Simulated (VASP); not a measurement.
# Deformation potentials: strain step below the numerical noise

Each of these inputs has this fault, where another one for the same material works. The last column compares the two results.

| Material | Functional | What happens |
|---|---|---|
| ZnS, F-43m (no. 216) | PBEsol | gap deformation potential per relative change of volume -7.500 in place of -4.375 eV; valence deformation potential b -1.667 in place of -1.202 eV |
| ZnSe, F-43m (no. 216) | LDA | gap deformation potential per relative change of volume -2.500 in place of -4.225 eV; valence deformation potential b -1.667 in place of -1.295 eV |
| PbTe, Fm-3m (no. 225) | PBE | gap deformation potential per relative change of volume 0.625 in place of 1.860 eV; valence deformation potential b 3.333 in place of 3.202 eV |
| Si, Fd-3m (no. 227) | PBE | gap deformation potential per relative change of volume 2.500 in place of 1.695 eV; valence deformation potential b -2.500 in place of -2.333 eV |
| InP, F-43m (no. 216) | PBE | gap deformation potential per relative change of volume -5.000 in place of -5.475 eV; valence deformation potential b -1.667 in place of -1.518 eV |
| CdSe, F-43m (no. 216) | PBEsol | gap deformation potential per relative change of volume 0.000 in place of -1.970 eV; valence deformation potential b 0.000 in place of -1.062 eV |
| AlP, F-43m (no. 216) | PBEsol | gap deformation potential per relative change of volume 2.500 in place of 1.965 eV; valence deformation potential b -1.667 in place of -1.573 eV |
| SiC, P6_3mc (no. 186) | LDA | gap deformation potential per strain xx, mean over the states that are equal without strain 19.583 in place of 5.452 eV; gap deformation potential per relative change of volume 2.500 in place of 1.645 eV |

The input for ZnS that works:

INCAR.step1:
```
SYSTEM = ZnS
PREC     = Accurate       ! precision mode
ENCUT    = 360            ! plane-wave cutoff, eV
EDIFF    = 1E-8           ! SCF threshold, eV
LREAL    = .False.        ! projectors in reciprocal space
LASPH    = .True.         ! aspherical terms in the spheres
LWAVE    = .False.        ! write WAVECAR
LCHARG   = .False.        ! write CHGCAR
ALGO     = Normal         ! electronic algorithm
NELM     = 100            ! most SCF steps
ISMEAR   = 0              ! smearing method
SIGMA    = 0.01           ! smearing width, eV
EFERMI   = MIDGAP       
GGA      = PS             ! functional
IBRION   = 2              ! ionic algorithm
ISIF     = 3              ! what is computed and relaxed
NSW      = 60             ! ionic steps
EDIFFG   = -0.001         ! ionic threshold
```

INCAR.step2, as INCAR.step1 but for:
```
- IBRION = 2
- ISIF = 3
- NSW = 60
- EDIFFG = -0.001
+ ISYM = 0
+ NBANDS = 17
```

INCAR.step3, as INCAR.step2 but for:
```
- ISYM = 0
+ ICORELEVEL = 1
```

KPOINTS.step1:
```
k-points
0
Gamma
  10 10 10
```

KPOINTS.step2:
```
k-points
0
Gamma
  12 12 12
```

KPOINTS.step3:
```
Automatic mesh
0
Gamma
  7 7 7
  0 0 0
```

KPOINTS_OPT:
```
Gamma, valence top, conduction bottom
3
Reciprocal
 0.0000000000  0.0000000000  0.0000000000 1
 0.0000000000  0.0000000000  0.0000000000 1
 0.0000000000  0.0000000000  0.0000000000 1
```

POSCAR.step1:
```
ZnS
1.0
    0.0000000000      2.7020000000      2.7020000000
    2.7020000000      0.0000000000      2.7020000000
    2.7020000000      2.7020000000      0.0000000000
Zn S
1 1
Direct
    0.7500000000      0.7500000000      0.7500000000
    0.0000000000      0.0000000000      0.0000000000
```

POSCAR.step2:
```
Zn S
 1.0000000000000000
    -0.0000000000000000    2.6771947529094113    2.6771947529094113
     2.6771947529094113    0.0000000000000000    2.6771947529094113
     2.6771947529094113    2.6771947529094113    0.0000000000000000
 Zn  S
   1   1
Direct
  0.7500000000000000  0.7500000000000000  0.7500000000000000
  0.0000000000000000  0.0000000000000000 -0.0000000000000000
```

POSCAR.step3:
```
Zn S
 1.0000000000000000
    -0.0000000000000000    2.6682856271917648    2.6682856271917648
     2.6682856271917648    0.0000000000000000    2.6682856271917648
     2.6682856271917648    2.6682856271917648    0.0000000000000000
 Zn  S
   1   1
Direct
  0.7500000000000000  0.7500000000000000  0.7499999999999997
  0.0000000000000000  0.0000000000000000 -0.0000000000000000
```

POSCAR.step4:
```
Zn S
 1.0000000000000000
    -0.0000000000000000    2.6861336252629662    2.6861336252629662
     2.6861336252629662    0.0000000000000000    2.6861336252629662
     2.6861336252629662    2.6861336252629662    0.0000000000000000
 Zn  S
   1   1
Direct
  0.7500000000000000  0.7500000000000000  0.7500000000000000
  0.0000000000000000  0.0000000000000000 -0.0000000000000000
```

POSCAR.step5:
```
Zn S
 1.0000000000000000
     0.0000000000000000    2.6861187354191096    2.6593467878900152
     2.6861187354191096    0.0000000000000000    2.6593467878900152
     2.6861187354191096    2.6861187354191096    0.0000000000000000
 Zn  S
   1   1
Direct
  0.7500000000000000  0.7500000000000000  0.7500000000000001
  0.0000000000000000  0.0000000000000000 -0.0000000000000000
```

POSCAR.step6:
```
Zn S
 1.0000000000000000
     0.0000000000000000    2.6682707703997135    2.6950427179288070
     2.6682707703997135    0.0000000000000000    2.6950427179288070
     2.6682707703997135    2.6682707703997135    0.0000000000000000
 Zn  S
   1   1
Direct
  0.7500000000000001  0.7500000000000001  0.7499999999999998
  0.0000000000000000 -0.0000000000000000  0.0000000000000000
```

Commands (each step's output is kept before the next begins):
```
cat potpaw_PBE.64/Zn/POTCAR potpaw_PBE.64/S/POTCAR > POTCAR
cp INCAR.step1 INCAR
cp KPOINTS.step1 KPOINTS
cp POSCAR.step1 POSCAR
mpirun -np 2 vasp_std > vasp.out
cp CONTCAR POSCAR
cp INCAR.step2 INCAR
cp KPOINTS.step2 KPOINTS
cp POSCAR.step2 POSCAR
mpirun -np 2 vasp_std > vasp.out
cp INCAR.step3 INCAR
cp KPOINTS.step3 KPOINTS
cp POSCAR.step3 POSCAR
mpirun -np 2 vasp_std > vasp.out
cp POSCAR.step4 POSCAR
mpirun -np 2 vasp_std > vasp.out
cp POSCAR.step5 POSCAR
mpirun -np 2 vasp_std > vasp.out
cp POSCAR.step6 POSCAR
mpirun -np 2 vasp_std > vasp.out
```

Step (strain; for the hydrostatic kind the relative change of volume): 0.01 becomes 2e-5.

Changes against the working input:
```
(POSCAR.step3)
-    -0.0000000000000000    2.6682856271917648    2.6682856271917648
-     2.6682856271917648    0.0000000000000000    2.6682856271917648
-     2.6682856271917648    2.6682856271917648    0.0000000000000000
+    -0.0000000000000000    2.6771769050038849    2.6771769050038849
+     2.6771769050038849    0.0000000000000000    2.6771769050038849
+     2.6771769050038849    2.6771769050038849    0.0000000000000000
-  0.7500000000000000  0.7500000000000000  0.7499999999999997
+  0.7499999999999999  0.7499999999999999  0.7499999999999999
(POSCAR.step4)
-    -0.0000000000000000    2.6861336252629662    2.6861336252629662
-     2.6861336252629662    0.0000000000000000    2.6861336252629662
-     2.6861336252629662    2.6861336252629662    0.0000000000000000
+    -0.0000000000000000    2.6772126009339239    2.6772126009339239
+     2.6772126009339239    0.0000000000000000    2.6772126009339239
+     2.6772126009339239    2.6772126009339239    0.0000000000000000
-  0.7500000000000000  0.7500000000000000  0.7500000000000000
+  0.7500000000000002  0.7500000000000002  0.7499999999999996
(POSCAR.step5)
-     0.0000000000000000    2.6861187354191096    2.6593467878900152
-     2.6861187354191096    0.0000000000000000    2.6593467878900152
-     2.6861187354191096    2.6861187354191096    0.0000000000000000
+     0.0000000000000000    2.6772126008744310    2.6771590569793724
+     2.6772126008744310    0.0000000000000000    2.6771590569793724
+     2.6772126008744310    2.6772126008744310    0.0000000000000000
-  0.7500000000000000  0.7500000000000000  0.7500000000000001
+  0.7500000000000002  0.7500000000000002  0.7499999999999997
(POSCAR.step6)
-     0.0000000000000000    2.6682707703997135    2.6950427179288070
-     2.6682707703997135    0.0000000000000000    2.6950427179288070
-     2.6682707703997135    2.6682707703997135    0.0000000000000000
+     0.0000000000000000    2.6771769049443916    2.6772304488394503
+     2.6771769049443916    0.0000000000000000    2.6772304488394503
+     2.6771769049443916    2.6771769049443916    0.0000000000000000
-  0.7500000000000001  0.7500000000000001  0.7499999999999998
+  0.7500000000000000  0.7499999999999999  0.7499999999999998
```

The working inputs serve as the yardstick here. Their own meshes and cutoffs needn't be converged.

Cost: 24 timed runs behind this (inputs of 2 to 4 atoms) took 60 s to 72 min of wall time each (median 2.5 min), on 2 MPI ranks of various Intel Xeon processors. Of these: PBEsol relaxation (3 runs, 2 atoms), 21 to 51 min each; PBE relaxation (3 runs, 2 atoms), 21 to 40 min each; LDA relaxation (2 runs, 2 to 4 atoms), 18 to 72 min each. This isn't a like-for-like benchmark. The hosts were shared with other jobs.
